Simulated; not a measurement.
**Bi2Te2Se: the cell at several levels of theory**

The task here is to estimate one member of a computed series from the others.

Code: an electronic-structure code. PAW datasets, plane waves, zero pressure. (Simulation; spin polarisation is off.)

### The structure to begin with

It is trigonal, R-3m (No. 166); conventional cell a = 4.322 Å, c = 31.757 Å, 34.25 Å³ an atom. Around Bi lie 3 Te at 3.05 Å and 3 Se at 3.11 Å; around Te lie 3 Bi at 3.05 Å; around Se lie 6 Bi at 3.11 Å.

The structure in full:

```cif
data_structure
_symmetry_space_group_name_H-M 'R-3m:H'
_symmetry_Int_Tables_number 166
_cell_length_a 4.3219
_cell_length_b 4.3219
_cell_length_c 31.7567
_cell_angle_alpha 90.000
_cell_angle_beta 90.000
_cell_angle_gamma 120.000
_cell_volume 513.72
loop_
_atom_site_label
_atom_site_type_symbol
_atom_site_symmetry_multiplicity
_atom_site_Wyckoff_symbol
_atom_site_fract_x
_atom_site_fract_y
_atom_site_fract_z
_atom_site_occupancy
Bi1 Bi 6 c 0.33333 0.66667 0.27495 1
Te1 Te 6 c 0.00000 0.00000 0.21960 1
Se1 Se 3 a 0.00000 0.00000 0.00000 1
```

The first run:

Contents of input.yaml:

```yaml
crystal:
  lattice:
    - [2.1609687617, 1.2476358963, 10.5855712543]
    - [-2.1609687617, 1.2476358963, 10.5855712543]
    - [0.0, -2.4952717926, 10.5855712543]
  atoms:
    - { symbol: Bi, position: [0.60827876, 0.60827876, 0.60827876] }
    - { symbol: Bi, position: [0.39172124, 0.39172124, 0.39172124] }
    - { symbol: Te, position: [0.21959513, 0.21959513, 0.21959513] }
    - { symbol: Te, position: [0.78040487, 0.78040487, 0.78040487] }
    - { symbol: Se, position: [0.0, 0.0, 0.0] }
kpoints:
  mp_grid: { grid: [6, 6, 6] }
hamiltonian:
  xc: pbe
scf:
  occupations: { method: fermi_dirac, width: 0.02 }
relax:
  f_tol: 0.005
  cell: {}
output:
  write_density: true
  write_potential: true
  elf: true
  volumetric_format: npy
```

The run is started by

```bash
dft run input.yaml --threads 4 --pin off --max-ram 9216MiB --backend cpu --events-out ev --progress --plain --runs-dir out
```

Steps of the session up to this table: PBE: cell and atoms; Relaxing with r2SCAN; PBEsol: cell and atoms; Relaxation with LDA.

One of the session's tables, all rows but one given; the rest of the session is left out.

| level | a (Å) | c (Å) | volume (Å³/atom) |
| --- | --- | --- | --- |
| PBE | 4.349 | 31.823 | 34.754 |
| r2SCAN | 4.325 | 31.786 | 34.333 |
| PBEsol | 4.291 | 29.768 | 31.645 |
| LDA | ? | ? | ? |

Estimate the missing values for LDA.

**Answer.** a (Å): 4.264; c (Å): 29.309; volume (Å³/atom): 30.770. In the column «a (Å)» it is the lowest.

Wall times with 5 atoms in the input: PBE relaxation, 34 s; LDA relaxation, 39 s; PBEsol relaxation, 63 s; r2SCAN relaxation, 74 s. They ran on 4 threads of Arm Neoverse N1. Each time covers all that its run computed. The hosts were shared with other jobs. The program was a development build.
